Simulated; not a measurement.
Relaxation of B$_{8}$As$_{8}$HO$_{32}$

Method: DFT PBE, scalar-relativistic, plane waves, PAW. (420 eV cutoff, 2×2×2 k-mesh, Gaussian smearing of 0.01 eV, no spin polarisation)

What was changed: H interstitial, charge -1, atoms relaxed at the host's cell.

In a supercell of 49 atoms the defect feels its periodic images.

Spin polarisation was left out.

Command:

```bash
dft run input.yaml --threads 4 --pin off --max-ram 6144MiB --backend cpu --events-out ev --progress --plain --runs-dir out
```

Input:

```yaml
crystal:
  lattice:
    - [0.0, 9.1543452878, 0.0]
    - [-9.1543452878, 0.0, 0.0]
    - [4.5771726439, -4.5771726439, 6.8624070255]
  atoms:
    - { symbol: B, position: [0.3745909218, 0.6217750862, 0.2509886838] }
    - { symbol: B, position: [0.375, 0.625, 0.75] }
    - { symbol: B, position: [0.3782249138, 0.123602238, 0.2490113162] }
    - { symbol: B, position: [0.3742235833, 0.1242235833, 0.7484471666] }
    - { symbol: B, position: [0.8707864024, 0.6254090782, 0.2490113162] }
    - { symbol: B, position: [0.8757764167, 0.6257764167, 0.7515528334] }
    - { symbol: B, position: [0.876397762, 0.1292135976, 0.2509886838] }
    - { symbol: B, position: [0.875, 0.125, 0.75] }
    - { symbol: As, position: [-0.0006122373, 0.5028195386, 0.5000096069] }
    - { symbol: As, position: [-0.0023523774, 0.498933848, -0.0006862712] }
    - { symbol: As, position: [-0.0003798808, 0.0023523774, 0.5006862712] }
    - { symbol: As, position: [0.0016661062, 0.0003798808, -0.0006862712] }
    - { symbol: As, position: [0.5006218442, 0.4971900684, 0.5000096069] }
    - { symbol: As, position: [0.4971804614, 0.4993781558, -9.6069e-06] }
    - { symbol: As, position: [0.501066152, -0.0016661062, 0.5006862712] }
    - { symbol: As, position: [0.5028099316, 0.0006122373, -9.6069e-06] }
    - { symbol: O, position: [0.201918157, 0.4897642872, 0.1359262543] }
    - { symbol: O, position: [0.2034176061, 0.4908582753, 0.6323124431] }
    - { symbol: O, position: [0.2072714948, 0.987174044, 0.1229731445] }
    - { symbol: O, position: [0.2034825296, 0.9891309669, 0.6318629408] }
    - { symbol: O, position: [0.7013715981, 0.4912678782, 0.1379281357] }
    - { symbol: O, position: [0.7060216734, 0.4895441691, 0.6348684297] }
    - { symbol: O, position: [0.7079335518, 0.9904783733, 0.1315951809] }
    - { symbol: O, position: [0.7059005486, 0.9888746704, 0.6338135902] }
    - { symbol: O, position: [0.3642008994, 0.7927285052, 0.3770268555] }
    - { symbol: O, position: [0.3585458322, 0.7965823939, 0.8676875569] }
    - { symbol: O, position: [0.3588831924, 0.2920664482, 0.3684048191] }
    - { symbol: O, position: [0.3546757394, 0.2939783266, 0.8651315703] }
    - { symbol: O, position: [0.8538380329, 0.798081843, 0.3640737457] }
    - { symbol: O, position: [0.8572680261, 0.7965174704, 0.8681370592] }
    - { symbol: O, position: [0.8533397424, 0.2986284019, 0.3620718643] }
    - { symbol: O, position: [0.8550610802, 0.2940994514, 0.8661864098] }
    - { symbol: O, position: [0.428894837, 0.6414541678, 0.6323124431] }
    - { symbol: O, position: [0.4236616291, 0.6411168076, 0.1315951809] }
    - { symbol: O, position: [0.4283804112, 0.1427319739, 0.6318629408] }
    - { symbol: O, position: [0.4365565377, 0.1466602576, 0.1379281357] }
    - { symbol: O, position: [0.9288467563, 0.6453242606, 0.6348684297] }
    - { symbol: O, position: [0.9157016497, 0.6357991006, 0.1229731445] }
    - { symbol: O, position: [0.9279130416, 0.1449389198, 0.6338135902] }
    - { symbol: O, position: [0.9340080973, 0.1461619671, 0.1359262543] }
    - { symbol: O, position: [0.0111253296, 0.0720869584, 0.8661864098] }
    - { symbol: O, position: [0.012825956, 0.0842983503, 0.3770268555] }
    - { symbol: O, position: [0.0108690331, 0.5716195888, 0.8681370592] }
    - { symbol: O, position: [0.0095216267, 0.5763383709, 0.3684048191] }
    - { symbol: O, position: [0.5104558309, 0.0711532437, 0.8651315703] }
    - { symbol: O, position: [0.5102357128, 0.0659919027, 0.3640737457] }
    - { symbol: O, position: [0.5091417247, 0.571105163, 0.8676875569] }
    - { symbol: O, position: [0.5087321218, 0.5634434623, 0.3620718643] }
    - { symbol: H, position: [0.125, 0.875, 0.25] }
  host:
    lattice:
      - [-2.2885863219, 2.2885863219, 3.4312035127]
      - [2.2885863219, -2.2885863219, 3.4312035127]
      - [2.2885863219, 2.2885863219, -3.4312035127]
    atoms:
      - { symbol: B, position: [0.75, 0.25, 0.5] }
      - { symbol: As, position: [0.0, 0.0, 0.0] }
      - { symbol: O, position: [0.4091843681, 0.2869615251, 0.4301650375] }
      - { symbol: O, position: [0.7130384749, 0.1432035124, 0.122222843] }
      - { symbol: O, position: [0.8567964876, 0.9790193306, 0.5698349625] }
      - { symbol: O, position: [0.0209806694, 0.5908156319, 0.877777157] }
total_charge: -1
basis:
  ecutwfc: 420
  xc_grid: 2
kpoints:
  mp_grid: { grid: [2, 2, 2], shift: [0.0, 0.0, 0.0] }
hamiltonian:
  xc: pbe
scf:
  occupations: { method: gaussian, width: 0.01 }
output:
  forces: true
  stress: false
  eigenvalues: true
  charged_corrections:
    defect_position: [0.125, 0.875, 0.25]
    epsilon: [[5.4864, 0.0, 0.0], [0.0, 5.4864, 0.0], [0.0, 0.0, 6.452]]
relax:
  adjacent_minimum: "off"
  f_tol: 0.025
  max_steps: 45
```

F is the free energy.

Steps:

```tsv
step	F − F(1) (eV)	largest force component (eV/Å)
1	0.0000	0.772
2	-0.1911	0.459
3	-0.4190	0.255
4	-0.4129	0.387
5	-0.4690	0.030
6	-0.4696	0.043
7	-0.4700	0.025
8	-0.4702	0.003
```

Relaxed structure:

```yaml
crystal:
  lattice:
    - [0.00000, 9.15435, 0.00000]
    - [-9.15435, 0.00000, 0.00000]
    - [4.57717, -4.57717, 6.86241]
  atoms:
    - { symbol: B, position: [0.37218, 0.62028, 0.25728] }
    - { symbol: B, position: [0.37500, 0.62500, 0.75000] }
    - { symbol: B, position: [0.37972, 0.11490, 0.24272] }
    - { symbol: B, position: [0.37696, 0.12696, 0.75392] }
    - { symbol: B, position: [0.86300, 0.62782, 0.24272] }
    - { symbol: B, position: [0.87304, 0.62304, 0.74608] }
    - { symbol: B, position: [0.88510, 0.13700, 0.25728] }
    - { symbol: B, position: [0.87500, 0.12500, 0.75000] }
    - { symbol: As, position: [0.99613, 0.50819, 0.49384] }
    - { symbol: As, position: [0.99547, 0.50802, 0.00124] }
    - { symbol: As, position: [0.00678, 0.00453, 0.49876] }
    - { symbol: As, position: [0.00577, 0.99322, 0.00124] }
    - { symbol: As, position: [0.49772, 0.48565, 0.49384] }
    - { symbol: As, position: [0.49181, 0.50228, 0.00616] }
    - { symbol: As, position: [0.49198, 0.99423, 0.49876] }
    - { symbol: As, position: [0.51435, 0.00387, 0.00616] }
    - { symbol: O, position: [0.19694, 0.49399, 0.14100] }
    - { symbol: O, position: [0.19933, 0.49734, 0.63078] }
    - { symbol: O, position: [0.21328, 0.97537, 0.09439] }
    - { symbol: O, position: [0.20887, 0.99196, 0.64136] }
    - { symbol: O, position: [0.69553, 0.49951, 0.15181] }
    - { symbol: O, position: [0.70489, 0.48214, 0.62827] }
    - { symbol: O, position: [0.71950, 0.99203, 0.13623] }
    - { symbol: O, position: [0.70244, 0.99405, 0.63435] }
    - { symbol: O, position: [0.38098, 0.78672, 0.40561] }
    - { symbol: O, position: [0.36656, 0.80067, 0.86922] }
    - { symbol: O, position: [0.35579, 0.28050, 0.36377] }
    - { symbol: O, position: [0.35387, 0.29511, 0.87173] }
    - { symbol: O, position: [0.85298, 0.80306, 0.35900] }
    - { symbol: O, position: [0.85060, 0.79113, 0.85864] }
    - { symbol: O, position: [0.84770, 0.30447, 0.34819] }
    - { symbol: O, position: [0.85971, 0.29756, 0.86565] }
    - { symbol: O, position: [0.43145, 0.63344, 0.63078] }
    - { symbol: O, position: [0.41674, 0.64421, 0.13623] }
    - { symbol: O, position: [0.43249, 0.14940, 0.64136] }
    - { symbol: O, position: [0.45628, 0.15230, 0.15181] }
    - { symbol: O, position: [0.92338, 0.64613, 0.62827] }
    - { symbol: O, position: [0.88111, 0.61902, 0.09439] }
    - { symbol: O, position: [0.93191, 0.14029, 0.63435] }
    - { symbol: O, position: [0.94407, 0.14702, 0.14100] }
    - { symbol: O, position: [0.00595, 0.06809, 0.86565] }
    - { symbol: O, position: [0.02463, 0.11889, 0.40561] }
    - { symbol: O, position: [0.00804, 0.56751, 0.85864] }
    - { symbol: O, position: [0.00797, 0.58326, 0.36377] }
    - { symbol: O, position: [0.51786, 0.07662, 0.87173] }
    - { symbol: O, position: [0.50601, 0.05593, 0.35900] }
    - { symbol: O, position: [0.50266, 0.56855, 0.86922] }
    - { symbol: O, position: [0.50049, 0.54372, 0.34819] }
    - { symbol: H, position: [0.12500, 0.87500, 0.25000] }
```

The run converged. The run took about 6 core-minutes.